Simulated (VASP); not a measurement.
# LiBr: single point with PBE

The system is LiBr.

```
Li Br
1.0
     4.13987    0.00000    0.00000
    -2.06994    3.58523    0.00000
     0.00000    0.00000    6.69329
Li Br
2 2
Direct
  0.66667 0.33333 0.87688
  0.33333 0.66667 0.37688
  0.66667 0.33333 0.49812
  0.33333 0.66667 0.99812
```

The cell comes from a database or a generator and needn't be the stable form of this composition.

```json
{
  "Program": "VASP 6.6.1",
  "Task": "single point",
  "Functional": "PBE",
  "Potentials or basis": "VASP PAW PBE potentials, release 64 (Li_sv, Br)",
  "Cutoff": "520 eV",
  "k mesh": "6 × 6 × 4",
  "Occupations": "gaussian, width 0.1 eV",
  "Spin": "no spin polarisation"
}
```

- Largest force: 0.004 eV/Å
- Band gap on the k mesh: 5.01 eV, direct

Forces in eV/Å, atoms in the order of the input:
```
Li   0.000  0.000 -0.004
Li   0.000  0.000 -0.004
Br   0.000  0.000  0.004
Br   0.000  0.000  0.004
```

Levels at points of the mesh, in eV from the valence-band top:
```tsv
k point	band 6	band 7	band 8	band 9	band 10	band 11	band 12	band 13	band 14	band 15
(0.00, 0.00, 0.00)	-0.39	-0.39	-0.04	-0.04	0.00	5.01	6.96	8.67	8.67	9.03
(0.50, 0.00, 0.00)	-1.51	-1.24	-0.94	-0.63	-0.35	6.85	6.92	7.84	9.01	9.77
(0.00, 0.00, 0.50)	-1.23	-0.22	-0.22	-0.22	-0.22	6.32	6.32	8.91	8.91	8.91
(0.50, 0.00, 0.50)	-1.96	-0.67	-0.67	-0.63	-0.63	6.36	6.36	8.61	8.61	10.43
```

Run time: 18 s on 1 thread of Intel(R) Xeon(R) 6975P-C (Granite Rapids), with other jobs on the host, peak memory 0.21 GiB.

 A hybrid or GW would open this gap; PBE tends to underestimate it.
